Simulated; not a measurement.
A run of the program is set up as follows.

Contents of input.yaml:

```yaml
crystal:
  lattice:
    - [2.98806613, 0.0, 0.0]
    - [0.0, 2.98806613, 0.0]
    - [0.0, 0.0, 2.98806613]
  atoms:
    - { symbol: Ni, position: [0.0, 0.0, 0.0], spin: 0.65, spin_axis: [-0.565, 0.204, 0.249] }
    - { symbol: Ti, position: [0.5, 0.5, 0.5] }
hamiltonian:
  xc: pbe
  pseudopotentials: { kind: paw }
  hubbard:
    sites:
      - { species: Ni, l: d, u_eff: 4.0 }
      - { species: Ti, l: d, u_eff: 6.0 }
magnetization:
  noncollinear: true
  spin_orbit: false
kpoints:
  mp_grid: { grid: [7, 7, 7] }
scf:
  occupations: { method: fermi_dirac, width: 0.05 }
output:
  forces: true
  stress: true
  eigenvalues: true
```

Potentials or basis: built-in PAW.

The run is started by

```console
$ dft run input.yaml --threads 2 --pin off --max-ram 5632MiB --backend cpu --events-out ev --progress --plain --runs-dir out
```

What does it give for the absolute moment?

2.02 μB per cell.

Estimate the net moment.

2.00 μB per cell.

Moments on the atoms (μB; x, y, z):
```
Ni  -0.36  0.13  0.16
Ti  -1.13  0.41  0.50
```

Caveat: the magnetic or orbital state may not be the lowest; the U is typed as a test and isn't derived for this compound. The state reached can hang on the start; a lower one may exist.

The PBE+U single point behind this (2 atoms in its input) took 2.1 min on 2 threads of Arm Neoverse V2, with a peak memory of 1 GiB. The host was shared with other jobs. The program was a development build.
